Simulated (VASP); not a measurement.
Crystal: KCdN3O6.

```xyz
11
Lattice="3.7944 2.1907 3.0428 -3.7944 2.1907 3.0428 0.0000 -4.3813 3.0428" Properties=species:S:1:pos:R:3 pbc="T T T"
Cd    0.0000    0.0000    1.0005
K     0.0000    0.0000    5.8386
O    -1.9685    0.4469    3.5711
O     1.3713    1.4813    3.5711
O     0.5972   -1.9282    3.5711
O    -1.9624   -2.2113    5.3952
O    -0.9338    2.8052    5.3952
O     2.8962   -0.5939    5.3952
N    -1.4741    1.0706    2.6235
N     1.6642    0.7413    2.6235
N    -0.1901   -1.8119    2.6235
```

* Program: VASP 6.6.1
* Task: single point
* Functional: PBE
* Potentials or basis: VASP PAW PBE potentials, release 64 (Cd, K_sv, O, N)
* Cutoff: 520 eV
* k mesh: 5 × 5 × 5
* Occupations: fermi-dirac, width 0.05 eV
* Spin: no spin polarisation

On this cell: pressure 6.6 GPa; largest force 2.144 eV/Å; band gap on the k mesh 2.29 eV, indirect (least direct gap 2.30 eV).

The same run follows on a disturbed copy (atoms moved at random, drawn with an rms of 0.05 Å):

```
Cd K O N
1.0
     3.79435    2.19067    3.04283
    -3.79435    2.19067    3.04283
     0.00000   -4.38134    3.04283
Cd K O N
1 1 6 3
Direct
  0.10648 0.11390 0.10326
  0.64041 0.64110 0.63879
  0.16675 0.68361 0.31452
  0.68658 0.31585 0.16630
  0.31174 0.16032 0.68649
  0.17351 0.68043 0.92380
  0.68530 0.92790 0.17106
  0.92707 0.16469 0.68544
  0.16105 0.56200 0.12332
  0.56306 0.12566 0.16993
  0.13162 0.17876 0.55558
```

Problem. What does the disturbed cell give?

Solution. The energy moves by +33.4 meV/atom; pressure 9.2 GPa; largest force 5.237 eV/Å; band gap on the k mesh 2.21 eV, indirect (least direct gap 2.29 eV).

Forces on the atoms (eV/Å):
```
Cd   0.147 -0.026 -0.198
K    0.039  0.023  0.027
O   -1.301 -2.123  2.891
O   -1.557  2.135  2.823
O    3.629  0.744  3.701
O   -0.689  1.644 -0.579
O    1.806 -0.463 -0.819
O   -0.759  0.508 -0.909
N    1.902  0.584 -2.161
N   -0.333 -1.711 -2.080
N   -2.885 -1.314 -2.695
```

Stress tensor (GPa, compression positive):
```
 8.73 -1.15  0.81
-1.15  6.78  0.24
 0.81  0.24 11.96
```

Caveats: the standard files for N, O and F lose accuracy on very short bonds; an odd mesh through Γ misses points on the zone boundary, where band edges often lie; forces of over 1 eV/Å show positions far from the minimum, so gaps and moduli don't describe the material at rest (some runs).

Of two timed runs behind this (PBE single point; inputs of 11 atoms), the shorter needed 2.4 min of wall time and the longer 7.1 min, on one MPI rank of Intel Xeon Platinum 8488C (Sapphire Rapids). Launch command: `mpirun -np 1 vasp_std > vasp.out`. The hosts were shared with other jobs, which can slow a run.
